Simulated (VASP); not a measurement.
# MnSn2 (I4/mcm) in VASP: notebook, part 2 of 2

VASP 6.6.1. The steps go on from the part before.

### 3 Relaxation of cell and atoms, PBE, collinear spin, ferromagnetic start

INCAR reads:

```
ALGO = Fast
EDIFF = 1E-7
EDIFFG = -0.01
ENCUT = 580
GGA = PE
IBRION = 2
ISIF = 3
ISMEAR = -1
ISPIN = 2
LASPH = True
LCHARG = False
LMAXMIX = 4
LORBIT = 11
LREAL = False
LWAVE = False
MAGMOM = 0 0 0 0 4 4
NELM = 150
NSW = 60
PREC = Accurate
SIGMA = 0.05
```

KPOINTS reads:

```
k-points
0
Gamma
  6 6 6
```

POSCAR reads:

```
MnSn2
1.0
   -3.3295000000      3.3295000000      2.7235000000
    3.3295000000     -3.3295000000      2.7235000000
    3.3295000000      3.3295000000     -2.7235000000
Sn Mn
4 2
Direct
    0.8377000000      0.6623000000      0.5000000000
    0.3377000000      0.8377000000      0.1754000000
    0.1623000000      0.3377000000      0.5000000000
    0.6623000000      0.1623000000      0.8246000000
    0.7500000000      0.7500000000      0.0000000000
    0.2500000000      0.2500000000      0.0000000000
```

Potentials or basis: VASP PAW PBE potentials, release 64 (Sn, Mn).

The run is started by

```bash
$ cat potpaw_PBE.64/Sn/POTCAR potpaw_PBE.64/Mn/POTCAR > POTCAR
$ mpirun -np 1 vasp_std > vasp.out
```

OUTCAR:

```text
EDIFF = 1E-7
   EDIFFG = -0.01
   ENCUT = 580
   GGA = PE
   IBRION = 2
   ISIF = 3
   ISMEAR = -1
   ISPIN = 2
   LASPH = True
   LORBIT = 11
   LREAL = False
   NELM = 150
   NSW = 60
   PREC = Accurate

 ion  position               nearest neighbor table
   1  0.838  0.662  0.500-   6 2.84   6 2.84   5 2.84   5 2.84   3 3.06   3 3.19   3 3.19   2 3.48
                             4 3.48   4 3.48   2 3.48   2 3.53   4 3.53   2 3.53   4 3.53
   2  0.338  0.838  0.175-   6 2.84   5 2.84   5 2.84   6 2.84   4 3.06   4 3.19   4 3.19   3 3.48
                             1 3.48   1 3.48   3 3.48   1 3.53   3 3.53   1 3.53   3 3.53
   3  0.162  0.338  0.500-   5 2.84   5 2.84   6 2.84   6 2.84   1 3.06   1 3.19   1 3.19   2 3.48
                             4 3.48   4 3.48   2 3.48   2 3.53   4 3.53   4 3.53   2 3.53
   4  0.662  0.162  0.825-   6 2.84   5 2.84   5 2.84   6 2.84   2 3.06   2 3.19   2 3.19   3 3.48
                             1 3.48   1 3.48   3 3.48   1 3.53   3 3.53   1 3.53   3 3.53
   5  0.750  0.750  0.000-   6 2.72   6 2.72   3 2.84   3 2.84   1 2.84   4 2.84   1 2.84   2 2.84
                             4 2.84   2 2.84
   6  0.250  0.250  0.000-   5 2.72   5 2.72   1 2.84   1 2.84   3 2.84   3 2.84   4 2.84   2 2.84
                             4 2.84   2 2.84

  LATTYP: Found a body centered tetragonal cell.
 ALAT       =     6.6590000000
 C/A-ratio  =     0.8179906893

  Lattice vectors:

 A1 = (  -3.3295000000,   3.3295000000,   2.7235000000)
 A2 = (   3.3295000000,  -3.3295000000,   2.7235000000)
 A3 = (   3.3295000000,   3.3295000000,  -2.7235000000)

Analysis of symmetry for initial positions (statically):
=====================================================================
 Subroutine PRICEL returns:
 Original cell was already a primitive cell.

 Routine SETGRP: Setting up the symmetry group for a
 body centered tetragonal supercell.

[... 361 lines left out ...]
  free energy    TOTEN  =       -33.23394023 eV

  energy without entropy =      -33.20133466  energy(sigma->0) =      -33.21763744

 E-fermi :   6.5856     XC(G=0): -11.2710

 val. band max:        6.5853096753   @ k =  -0.3333  -0.3333   0.1667
 cond. band min:       6.5906805827   @ k =  -0.3333   0.5000   0.3333
 fundamental gap:      0.0053709074
 Fermi energy:         6.5855776772

 spin component 1

 k-point     1 :       0.0000    0.0000    0.0000
  band No.  band energies     occupation
      1      -4.9125      1.00000
      2       0.0989      1.00000
      3       1.2561      1.00000
      4       1.2561      1.00000
      5       3.0505      1.00000
      6       3.0505      1.00000
[... 613 lines left out ...]
     22      10.2502      0.00000
     23      11.2104      0.00000

 [... further k-points ...]

 spin component 2

 k-point     1 :       0.0000    0.0000    0.0000
  band No.  band energies     occupation
      1      -4.9659      1.00000
      2       0.1500      1.00000
      3       1.4304      1.00000
      4       1.4304      1.00000
      5       3.2951      1.00000
      6       3.2951      1.00000
[... 648 lines left out ...]
  FREE ENERGIE OF THE ION-ELECTRON SYSTEM (eV)
  ---------------------------------------------------
  free  energy   TOTEN  =       -33.2339402280 eV

  energy  without entropy=      -33.2013346596  energy(sigma->0) =      -33.21763744

 reached required accuracy - stopping structural energy minimisation

 total charge

# of ion       s       p       d       tot
------------------------------------------
    1        1.417   1.602   0.174   3.193
    2        1.417   1.602   0.174   3.193
    3        1.417   1.602   0.174   3.193
    4        1.417   1.602   0.174   3.193
    5        0.279   0.287   5.141   5.707
    6        0.279   0.287   5.141   5.707
--------------------------------------------------
tot          6.225   6.983  10.979  24.187

 magnetization (x)

# of ion       s       p       d       tot
------------------------------------------
    1       -0.017  -0.122   0.002  -0.137
    2       -0.017  -0.122   0.002  -0.137
    3       -0.017  -0.122   0.002  -0.137
    4       -0.017  -0.122   0.002  -0.137
    5        0.017   0.007   2.367   2.391
    6        0.017   0.007   2.367   2.391
--------------------------------------------------
tot         -0.033  -0.474   4.742   4.235
```

OSZICAR:

```text
N       E                     dE             d eps       ncg     rms          rms(c)
DAV:   1     0.189057850246E+03    0.18906E+03   -0.11955E+04  2760   0.129E+03
DAV:   2    -0.174951042599E+02   -0.20655E+03   -0.19520E+03  2760   0.288E+02
DAV:   3    -0.345153973789E+02   -0.17020E+02   -0.16146E+02  4263   0.836E+01
[... 54 lines left out ...]
RMM:   5    -0.332339418457E+02   -0.96378E-05   -0.21844E-04  3511   0.802E-02    0.169E-02
RMM:   6    -0.332339401934E+02    0.16523E-05   -0.17766E-05  3068   0.286E-02    0.104E-02
RMM:   7    -0.332339400879E+02    0.10548E-06   -0.76001E-06  3020   0.127E-02    0.369E-03
RMM:   8    -0.332339401327E+02   -0.44764E-07   -0.12030E-06  2812   0.675E-03    0.182E-03
RMM:   9    -0.332339402280E+02   -0.95340E-07   -0.26144E-07  1990   0.477E-03
   5 F= -.33233940E+02 E0= -.33217637E+02  d E =-.355059E-02  mag=     4.3286
```

It took 13 min on 1 thread of Intel Xeon Platinum 8488C (Sapphire Rapids), shared host; peak memory 0.52 GiB.

Results:

```
Free energy                                           : -33.2339 eV
Relaxed volume                                        : 19.78 Å³/atom
Relaxed cell                                          : a = 5.406 Å, b = 5.406 Å, c = 5.406 Å, α = 104.64°, β = 104.64°, γ = 119.64°
Space group after relaxing (to 0.05 Å)                : I4/mcm (No. 140)
Energy gained by relaxing                             : 2.7 meV/atom
Ionic steps                                           : 5
Pressure after relaxing                               : 0.0 GPa
Largest force after relaxing                          : 0.005 eV/Å
Band gap on the k mesh                                : none (metal or under the smearing width)
Net moment                                            : 4.33 μB per cell
Site moments                                          : Sn -0.14; Mn +2.39 μB
Valence electrons inside the program's atomic spheres : Sn 3.19; Mn 5.71
```

Forces in eV/Å, atoms in the order of the input:
```
Sn   0.003 -0.003  0.000
Sn  -0.003 -0.003  0.000
Sn  -0.003  0.003  0.000
Sn   0.003  0.003  0.000
Mn   0.000  0.000  0.000
Mn   0.000  0.000  0.000
```

Step by step:
| step | energy change (eV) | largest force (eV/Å) | pressure (GPa) | volume (Å³) |
| --- | --- | --- | --- | --- |
| 1 | 0.0000 | 0.1807 | -1.15 | 120.77 |
| 2 | -0.0127 | 0.0985 | 0.20 | 118.26 |
| 3 | -0.0127 | 0.0971 | 0.23 | 118.22 |
| 4 | -0.0149 | 0.0588 | 0.15 | 118.41 |
| 5 | -0.0162 | 0.0046 | 0.04 | 118.69 |

Final structure:
```yaml
crystal:
  lattice:
    - [-3.30448, 3.30448, 2.71746]
    - [3.30448, -3.30448, 2.71746]
    - [3.30448, 3.30448, -2.71746]
  atoms:
    - { symbol: Sn, position: [0.83523, 0.66477, 0.50000] }
    - { symbol: Sn, position: [0.33523, 0.83523, 0.17046] }
    - { symbol: Sn, position: [0.16477, 0.33523, 0.50000] }
    - { symbol: Sn, position: [0.66477, 0.16477, 0.82954] }
    - { symbol: Mn, position: [0.75000, 0.75000, 0.00000] }
    - { symbol: Mn, position: [0.25000, 0.25000, 0.00000] }
```

Levels at points of the mesh, in eV from the Fermi level:
Spin up:
```tsv
k point	band 13	band 14	band 15	band 16	band 17	band 18	band 19	band 20	band 21	band 22
(0.00, 0.00, 0.00)	-1.72	-1.58	-1.55	-1.14	-0.99	-0.99	0.05	0.07	0.07	0.46
(0.50, 0.00, 0.00)	-1.49	-1.49	-1.15	-1.15	0.00	0.00	1.74	1.74	3.02	3.02
(0.50, 0.50, 0.00)	-1.89	-1.46	-1.41	-1.07	-0.99	0.35	0.88	0.91	2.61	3.52
(0.50, 0.50, 0.50)	-1.43	-1.06	-1.06	0.13	0.36	1.59	2.39	2.54	2.54	2.73
```
Spin down:
| k point | band 10 | band 11 | band 12 | band 13 | band 14 | band 15 | band 16 | band 17 |
| --- | --- | --- | --- | --- | --- | --- | --- | --- |
| (0.00, 0.00, 0.00) | -2.29 | -1.82 | -1.72 | -0.89 | -0.65 | 0.17 | 0.44 | 1.60 |
| (0.50, 0.00, 0.00) | -0.90 | -0.56 | -0.56 | 0.39 | 0.39 | 0.92 | 0.92 | 1.32 |
| (0.50, 0.50, 0.00) | -1.94 | -1.65 | -0.78 | -0.01 | 0.03 | 0.38 | 1.45 | 1.61 |
| (0.50, 0.50, 0.50) | -0.77 | -0.42 | -0.11 | 0.58 | 0.81 | 1.43 | 1.43 | 1.68 |

### 4 Relaxation of cell and atoms, PBE, collinear spin, ferromagnetic start

INCAR reads:

```
SYSTEM = MnSn2
ALGO = Normal
EDIFF = 1E-6
EDIFFG = -0.01
ENCUT = 600
GGA = PE
IBRION = 2
ISIF = 3
ISMEAR = -1
ISPIN = 2
LASPH = .True.
LCHARG = .False.
LMAXMIX = 4
LORBIT = 11
LREAL = .False.
LWAVE = .False.
MAGMOM = 0 0 0 0 4 4
NELM = 150
NSW = 40
PREC = Accurate
SIGMA = 0.05
```

KPOINTS reads:

```
k-points
0
Gamma
  5 5 5
  0 0 0
```

POSCAR is that of step 3.

Potentials or basis: VASP PAW PBE potentials, release 64 (Sn_d, Mn_pv).

The run is started by

```bash
$ cat potpaw_PBE.64/Sn_d/POTCAR potpaw_PBE.64/Mn_pv/POTCAR > POTCAR
$ mpirun -np 1 vasp_std > vasp.out
```

OUTCAR:

```text
SYSTEM = MnSn2
   EDIFF = 1E-6
   EDIFFG = -0.01
   ENCUT = 600
   GGA = PE
   IBRION = 2
   ISIF = 3
   ISMEAR = -1
   ISPIN = 2
   LASPH = .True.
   LORBIT = 11
   LREAL = .False.
   NELM = 150
   NSW = 40
   PREC = Accurate

 ion  position               nearest neighbor table
   1  0.838  0.662  0.500-   6 2.84   6 2.84   5 2.84   5 2.84   3 3.06   3 3.19   3 3.19   2 3.48
                             4 3.48   4 3.48   2 3.48   2 3.53   4 3.53   2 3.53   4 3.53
   2  0.338  0.838  0.175-   6 2.84   5 2.84   5 2.84   6 2.84   4 3.06   4 3.19   4 3.19   3 3.48
                             1 3.48   1 3.48   3 3.48   1 3.53   3 3.53   1 3.53   3 3.53
   3  0.162  0.338  0.500-   5 2.84   5 2.84   6 2.84   6 2.84   1 3.06   1 3.19   1 3.19   2 3.48
                             4 3.48   4 3.48   2 3.48   2 3.53   4 3.53   4 3.53   2 3.53
   4  0.662  0.162  0.825-   6 2.84   5 2.84   5 2.84   6 2.84   2 3.06   2 3.19   2 3.19   3 3.48
                             1 3.48   1 3.48   3 3.48   1 3.53   3 3.53   1 3.53   3 3.53
[... 395 lines left out ...]
      5     -39.2961      1.00000
      6     -39.1357      1.00000
[... 997 lines left out ...]
     52      15.4268      0.00000
     53      16.1429      0.00000
 Fermi energy:         9.5996549798

 spin component 2

 k-point     1 :       0.0000    0.0000    0.0000
  band No.  band energies     occupation
      1     -36.7822      1.00000
      2     -36.7822      1.00000
      3     -36.7727      1.00000
      4     -36.7635      1.00000
      5     -36.7635      1.00000
      6     -36.5912      1.00000
[... 1030 lines left out ...]
  FREE ENERGIE OF THE ION-ELECTRON SYSTEM (eV)
  ---------------------------------------------------
  free  energy   TOTEN  =       -33.3074089286 eV

  energy  without entropy=      -33.2725198915  energy(sigma->0) =      -33.28996441

 reached required accuracy - stopping structural energy minimisation

 total charge

# of ion       s       p       d       tot
------------------------------------------
    1        1.187   1.094  10.010  12.290
    2        1.187   1.094  10.010  12.290
    3        1.187   1.094  10.010  12.290
    4        1.187   1.094  10.010  12.290
    5        0.275   6.227   5.150  11.652
    6        0.275   6.227   5.150  11.652
--------------------------------------------------
tot          5.297  16.830  50.339  72.466

 magnetization (x)

# of ion       s       p       d       tot
------------------------------------------
    1       -0.015  -0.096   0.002  -0.109
    2       -0.015  -0.096   0.002  -0.109
    3       -0.015  -0.096   0.002  -0.109
    4       -0.015  -0.096   0.002  -0.109
    5        0.017   0.008   2.453   2.478
    6        0.017   0.008   2.453   2.478
--------------------------------------------------
tot         -0.026  -0.368   4.913   4.519
```

OSZICAR:

```text
N       E                     dE             d eps       ncg     rms          rms(c)
DAV:   1     0.104090756023E+04    0.10409E+04   -0.44711E+04  4011   0.276E+03
DAV:   2     0.130721503116E+03   -0.91019E+03   -0.87921E+03  3816   0.743E+02
[... 47 lines left out ...]
DAV:   2    -0.333440782583E+02   -0.25790E-01   -0.17215E-01  4536   0.298E+00    0.198E+00
DAV:   3    -0.333078570322E+02    0.36221E-01   -0.73851E-02  4058   0.192E+00    0.170E-01
DAV:   4    -0.333075327823E+02    0.32425E-03   -0.45497E-03  4359   0.424E-01    0.106E-01
DAV:   5    -0.333074408171E+02    0.91965E-04   -0.31412E-04  4402   0.123E-01    0.345E-02
DAV:   6    -0.333074156087E+02    0.25208E-04   -0.44962E-05  4547   0.416E-02    0.148E-02
DAV:   7    -0.333074087386E+02    0.68701E-05   -0.73729E-06  3259   0.171E-02    0.356E-03
DAV:   8    -0.333074089286E+02   -0.18999E-06   -0.70456E-07  2043   0.716E-03
   5 F= -.33307409E+02 E0= -.33289964E+02  d E =-.266876E-02  mag=     4.4655
```

Run time: 15 min. Hardware: 1 thread of Intel Xeon Platinum 8488C (Sapphire Rapids), shared host; peak memory 0.51 GiB.

Results:

| Property | Result |
| --- | --- |
| Free energy | -33.3074 eV |
| Relaxed volume | 19.91 Å³/atom |
| Relaxed cell | a = 5.421 Å, b = 5.421 Å, c = 5.421 Å, α = 104.46°, β = 104.46°, γ = 120.04° |
| Space group after relaxing (to 0.05 Å) | I4/mcm (No. 140) |
| Energy gained by relaxing | 1.9 meV/atom |
| Ionic steps | 5 |
| Pressure after relaxing | 0.0 GPa |
| Largest force after relaxing | 0.010 eV/Å |
| Band gap on the k mesh | none (metal or under the smearing width) |
| Net moment | 4.47 μB per cell |
| Site moments | Sn -0.11; Mn +2.48 μB |
| Valence electrons inside the program's atomic spheres | Sn 12.29; Mn 11.65 |

Forces on the atoms (eV/Å):
```
Sn   0.007 -0.007  0.000
Sn  -0.007 -0.007  0.000
Sn  -0.007  0.007  0.000
Sn   0.007  0.007  0.000
Mn   0.000  0.000  0.000
Mn   0.000  0.000  0.000
```

Stress tensor (GPa, compression positive):
```
-0.02  0.00  0.00
 0.00 -0.02  0.00
 0.00  0.00  0.06
```

The path:
```tsv
step	energy change (eV)	largest force (eV/Å)	pressure (GPa)	volume (Å³)
1	0.0000	0.1715	-0.72	120.77
2	-0.0084	0.0986	0.05	119.19
3	-0.0086	0.0820	0.24	118.85
4	-0.0104	0.0463	0.12	119.13
5	-0.0113	0.0100	0.01	119.43
```

Final structure:
```
Sn Mn
1.0
    -3.32004    3.32004    2.70876
     3.32004   -3.32004    2.70876
     3.32004    3.32004   -2.70876
Sn Mn
4 2
Direct
  0.83541 0.66459 0.50000
  0.33541 0.83541 0.17082
  0.16459 0.33541 0.50000
  0.66459 0.16459 0.82918
  0.75000 0.75000 0.00000
  0.25000 0.25000 0.00000
```

### 5 The runs side by side

```csv
task,potentials or basis,cell,k mesh,cutoff (eV),smearing,gap on the mesh (eV),pressure (GPa),moment (μB),relaxed volume (Å³/atom),largest force (eV/Å)
single point,"VASP PAW PBE potentials, release 64 (Sn_d, Mn_pv)",as given,6 × 6 × 6,520,gaussian 0.015 eV,none,-0.9,4.56,-,0.18
relaxation of cell and atoms,"VASP PAW PBE potentials, release 64 (Sn, Mn)",relaxed,6 × 6 × 6,580,fermi-dirac 0.05 eV,none,0.0,4.33,19.78,-
relaxation of cell and atoms,"VASP PAW PBE potentials, release 64 (Sn_d, Mn_pv)",relaxed,5 × 5 × 5,600,fermi-dirac 0.05 eV,none,0.0,4.47,19.91,0.01
```

Alike in all rows: level PBE; spin collinear, ferromagnetic start.

Absolute energies hang on the potentials; compare differences alone.
